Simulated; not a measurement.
Write the native input for the program that does the following.

- Task: single point
- Functional: PBEsol
- Potentials or basis: built-in PAW
- Cutoff: 420 eV (not typed: the program's choice for these potentials)
- k mesh: 8 × 8 × 8
- Occupations: fermi-dirac, width 0.05 eV
- Spin: no spin polarisation

TiAu:

```
Au Ti
1.0
     3.25400    0.00000    0.00000
     0.00000    3.25400    0.00000
     0.00000    0.00000    3.25400
Au Ti
1 1
Direct
  0.00000 0.00000 0.00000
  0.50000 0.50000 0.50000
```

Measurements of this composition are mostly on another form, of space group No. 51.

The input as run:

input.yaml

```yaml
crystal:
  lattice:
    - [3.254, 0.0, 0.0]
    - [0.0, 3.254, 0.0]
    - [0.0, 0.0, 3.254]
  atoms:
    - { symbol: Au, position: [0.0, 0.0, 0.0] }
    - { symbol: Ti, position: [0.5, 0.5, 0.5] }
hamiltonian:
  xc: pbesol
  pseudopotentials: { kind: paw }
kpoints:
  mp_grid: { grid: [8, 8, 8] }
scf:
  occupations: { method: fermi_dirac, width: 0.05 }
output:
  forces: true
  stress: true
  eigenvalues: true
  write_density: true
  write_potential: true
  elf: true
  volumetric_format: npy
```

Potentials or basis: built-in PAW.

Launch:

```console
$ dft run input.yaml --threads 2 --pin off --max-ram 5632MiB --backend cpu --events-out ev --progress --plain --runs-dir out
```

Results of the run:

| Quantity | Value |
| --- | --- |
| Pressure | -5.0 GPa |
| Band gap on the k mesh | none (metal or under the smearing width) |

Caveat: the PAW data sets come from PBE, with cores solved anew for the run's functional, which leaves a small shift of forces and pressure.

Wall time 1.2 s on 2 threads of Arm Neoverse V1, on a shared host, peak memory 0.31 GiB.
